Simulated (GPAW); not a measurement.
GeSe, 2 atoms in the cell. It takes space group Fm-3m (No. 225, cubic). Conventional cell: a = 5.617 Å, b = 5.617 Å, c = 5.617 Å, α = 90.00°, β = 90.00°, γ = 90.00°. Se (site symmetry m-3m) is surrounded by 6 Ge at 2.81 Å. Around Ge (site symmetry m-3m) lie 6 Se at 2.81 Å. Measurements of this composition are mostly on another form, of space group No. 62.

| Item | Value |
| --- | --- |
| Program | GPAW 26.7.0 |
| Task | dielectric tensor |
| Functional | PBE |
| Potentials or basis | GPAW PAW data sets (gpaw-data 1.2.1) |
| Cutoff | 450 eV |
| Basis | pw |
| k mesh | 7 × 7 × 7 |
| Occupations | fermi-dirac, width 0.001 eV |
| Spin | no spin polarisation |
| Response ecut | 80 eV |
| Kernel | LR0.2 |
| Maxiter | 150 |
| Response k mesh | 21 × 21 × 21 |
| Response bands | 25 |
| Kernels | ["LR0.2"] |
| Coarser k mesh | 21 × 21 × 21 |

Potentials or basis: GPAW PAW data sets (gpaw-data 1.2.1), pw.

Run with:

```console
$ OMP_NUM_THREADS=1 python run.py
```

Hardware: 1 thread of AMD EPYC 7B13 (Zen 3) (shared host).

Problem. How long does it take, and how much memory?

Solution. It took 87 s on 1 thread of AMD EPYC 7B13 (Zen 3), with other jobs on the host, peak memory 0.45 GiB. Counts: scf iterations 19, plane waves 975, bands 13, k points 20.
